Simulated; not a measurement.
**TiO under uniaxial strain: field gradients at the nuclei**

Cell: an entry of the Crystallography Open Database (COD), ions relaxed with PBE at fixed cell.

```yaml
crystal:
  lattice:
    - [4.67000, -2.07100, 0.00000]
    - [4.67000, 2.07100, 0.00000]
    - [-1.76356, 0.00000, 5.58309]
  atoms:
    - { symbol: Ti, position: [0.00000, 0.00000, 0.50000] }
    - { symbol: Ti, position: [0.33842, 0.33842, 0.17404] }
    - { symbol: Ti, position: [0.66158, 0.66158, 0.82596] }
    - { symbol: Ti, position: [0.35138, 0.35138, 0.67511] }
    - { symbol: Ti, position: [0.64862, 0.64862, 0.32489] }
    - { symbol: O, position: [0.17160, 0.17160, 0.34450] }
    - { symbol: O, position: [0.82840, 0.82840, 0.65550] }
    - { symbol: O, position: [0.17298, 0.17298, 0.83130] }
    - { symbol: O, position: [0.82702, 0.82702, 0.16870] }
    - { symbol: O, position: [0.50000, 0.50000, 0.00000] }
```

Atoms are numbered from 1 in the order listed; like atoms form one site, named after its first atom.

Level of theory: DFT, PBE, plane waves and PAW, scalar-relativistic, collinear spin, 420 eV cutoff, Γ-centred 10×10×7 k-points, Fermi–Dirac smearing 0.05 eV. Start moments as typed (μB): 2 on each Ti, none on the rest.

The cell is stretched along z (the third Cartesian axis of the run's cell), x and y held, and the ions relax again each time.

4 of the 6 sets of like atoms are followed.

```
strain along z (%)  Ti1: V along z (10²¹ V/m²)  Ti2: V along z (10²¹ V/m²)  Ti4: V along z (10²¹ V/m²)  O10: V along z (10²¹ V/m²)
                -3                           ?                           ?                           ?                           ?
                -2                        4.29                       -1.45                       -0.32                        1.01
                -1                        4.65                       -1.20                        0.02                        1.14
                 0                        5.00                       -0.94                        0.35                        1.26
                +1                        5.31                       -0.68                        0.67                        1.39
                +2                        5.60                       -0.42                        0.99                        1.52
                +3                        5.85                       -0.16                        1.30                        1.67
```

Q: Estimate the row at -3 % from the others.

A: Ti1: 3.91; Ti2: -1.70; Ti4: -0.66; O10: 0.89. Worked for Ti1: a straight line through the other 6 rows has a slope of 0.313 × 10²¹ V/m² per per cent of strain and gives 4.02 at -3 %, against 3.91 from the run; over all rows the step per per cent runs from 0.38 at the compressed end to 0.26 at the stretched end, so the response isn't a straight line. Worked for Ti2: a straight line through the other 6 rows has a slope of 0.258 × 10²¹ V/m² per per cent of strain and gives -1.71 at -3 %, against -1.70 from the run, so the response is nearly linear here.

The run finds no gap above 0.1 eV (a metal, or nearly one), so the gradients can move by 10 % or more with the k-mesh. Semilocal functionals can leave a metal where correlation in the d or f shell opens a gap in the real compound, and that would change the values at and beside Ti. The start moments die out, and the run ends without spin.

Cost: 7 timed runs behind this (inputs of 10 atoms) took 94 s to 2.3 min of wall time each (median 99 s), on 4 threads of Intel Xeon 6975P-C (Granite Rapids). Launch command: `dft run input.yaml --threads 4 --pin off --max-ram 8192MiB --backend cpu --events-out ev --progress --plain --runs-dir out`. The hosts were shared with other jobs. The program was a development build.
